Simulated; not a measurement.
Level of theory: DFT, PBE, PAW with the program's default frozen-core files, scalar-relativistic.

Fixed geometries (conventional cell, sites, source; prototypes and MP cells may be hypothetical) and settings:

ScGa3: Pm-3m, a = 4.09 Å, b = 4.09 Å, c = 4.09 Å, α = 90.00°, β = 90.00°, γ = 90.00°; Sc 1a (0.000 0.000 0.000), Ga 3c (0.000 0.500 0.500); COD 1523115, reported; 9×9×9 k mesh, smearing 0.05 eV, no spin
ScIn3: Pm-3m, a = 4.46 Å, b = 4.46 Å, c = 4.46 Å, α = 90.00°, β = 90.00°, γ = 90.00°; Sc 1a (0.000 0.000 0.000), In 3c (0.000 0.500 0.500); COD 1539387, reported; 8×8×8 k mesh, smearing 0.08 eV, no spin
ScPd3: Pm-3m, a = 3.97 Å, b = 3.97 Å, c = 3.97 Å, α = 90.00°, β = 90.00°, γ = 90.00°; Sc 1a (0.000 0.000 0.000), Pd 3c (0.000 0.500 0.500); COD 1523568, reported; 10×10×10 k mesh, smearing 0.08 eV, no spin
ScF3: Pm-3m, a = 4.01 Å, b = 4.01 Å, c = 4.01 Å, α = 90.00°, β = 90.00°, γ = 90.00°; Sc 1a (0.000 0.000 0.000), F 3d (0.500 0.000 0.000); COD 4127282, measured; 8×8×8 k mesh, smearing 0.01 eV, no spin

Semilocal functionals give too small gaps and can close them; gaps under 0.4 eV may also close off the mesh.

No spin–orbit coupling, which matters for the heavy atoms here.

The table gives the Bader charge on Sc.

```json
{"compound": "ScGa3 (Pm-3m)", "charge": "+1.31 e", "gap": "none"}
{"compound": "ScIn3 (Pm-3m)", "charge": "?", "gap": "none"}
{"compound": "ScPd3 (Pm-3m)", "charge": "?", "gap": "none"}
{"compound": "ScF3 (Pm-3m)", "charge": "+2.22 e", "gap": "6.35 eV"}
```

(1) Fill in "charge" for the row "ScIn3 (Pm-3m)".

(2) What belongs in the row "ScPd3 (Pm-3m)", column "charge"?

Answers

(1) +1.26 e.

(2) +1.58 e.

Run times: 4 timed runs behind this (inputs of 4 atoms) took 21 to 28 s of wall time each, on one thread of Arm Neoverse V2 or Intel Xeon Platinum 8375C (Ice Lake), where recorded. Launch command of the longest: `dft run input.yaml --threads 1 --pin off --max-ram 3072MiB --backend cpu --events-out ev --progress --plain --runs-dir out`. Some hosts were shared, and the program was a development build.
